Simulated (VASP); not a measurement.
Input of a VASP 6.6.1 run:

INCAR

```
PREC     = Accurate       # precision mode
ENCUT    = 520            # plane-wave cutoff, eV
EDIFF    = 1E-6           # SCF threshold, eV
ISMEAR   = 0              # smearing method
SIGMA    = 0.05           # smearing width, eV
LREAL    = False          # projectors in reciprocal space
LASPH    = True           # aspherical terms in the spheres
NELM     = 80             # most SCF steps
ALGO     = Normal         # electronic algorithm
ISIF     = 2              # what is computed and relaxed
LWAVE    = False          # write WAVECAR
LCHARG   = False          # write CHGCAR
GGA      = PS             # functional
NBANDS   = 11             # bands
```

KPOINTS

```
Automatic mesh
0
Gamma
  10 10 10
```

File POSCAR:

```
BAs
1.0
    0.0000000000      2.3168450000      2.3885000000
    2.4601550000      0.0000000000      2.3885000000
    2.4601550000      2.3168450000      0.0000000000
B As
1 1
Direct
    0.0000000000      0.0000000000      0.0000000000
    0.7500000000      0.7500000000      0.7500000000
```

Potentials or basis: VASP PAW PBE potentials, release 64 (B, As).

The run is started by

```sh
$ cat potpaw_PBE.64/B/POTCAR potpaw_PBE.64/As/POTCAR > POTCAR
$ mpirun -np 1 vasp_std > vasp.out
```

(1) Predict the band gap on the k mesh.

(2) Predict the pressure.

Results:

(1) 0.41 eV, indirect (least direct gap 2.78 eV).

(2) 0.2 GPa.

Caveat: the PAW data sets were made with another functional, which shifts forces and pressure a little.

The PBEsol single point behind this (2 atoms in its input) took 28 s of wall time on one MPI rank of Intel Xeon Platinum 8488C (Sapphire Rapids). The host was shared, so the time is rough.
